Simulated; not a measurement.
**Ta2H: enthalpy against pressure**

Ta2H, C222, a = 3.375 Å, b = 4.731 Å, c = 4.758 Å. The structure is a Materials Project entry; whether it is the stable form wasn't checked. The program: PBEsol, PAW, 420 eV, Γ-centred 16×16×10 mesh on 3 atoms, Gaussian smearing 0.10 eV; no spin polarisation. Cell and atoms are relaxed at each pressure, and no other structure is tried, so the rows at high pressure may lie past a change of phase. y is the enthalpy over the state at zero pressure; there V0 = 12.664 Å³/atom. The pressures are the targets, met within 0.01 GPa.

| P (GPa) | y (eV/atom) |
| --- | --- |
| -2.0 | ? |
| 0.0 | 0.0000 |
| 2.0 | 0.1573 |
| 5.0 | 0.3907 |
| 10.0 | 0.7733 |
| 20.0 | 1.5166 |

Q: Fit y = c1 P + c2 P² + c3 P³ to the other rows, say what c1 and c2 mean, and predict the missing value.

A: Least squares on the rows shown. y = 0.078993 P − 0.00017442 P² + 8.1458×10⁻⁷ P³. Since dH/dP = V, c1 is V0: 0.078993 eV/GPa × 160.2 = 12.655 Å³ against 12.664; c2 = −V0/(2B0) gives B0 = 226 GPa, where a Birch–Murnaghan fit to the volumes of the same runs (not shown) gives 217 GPa: a cubic over this range folds the higher terms into c2. At P = -2.0 the fit asked for gives -0.1587 eV/atom. The run gave -0.1588 eV/atom, so the fit is 0.0001 eV/atom too high, a small miss on the scale of the series.

Spin–orbit coupling is left out, which can shift energies with elements as heavy as these.

Timing: 6 of the runs behind this (inputs of 3 atoms) took 61 s to 5.6 min of wall time each (median 79 s), on one thread (processor not recorded). Of these: PBEsol cell relaxation, 5.6 min. The program was a development build.
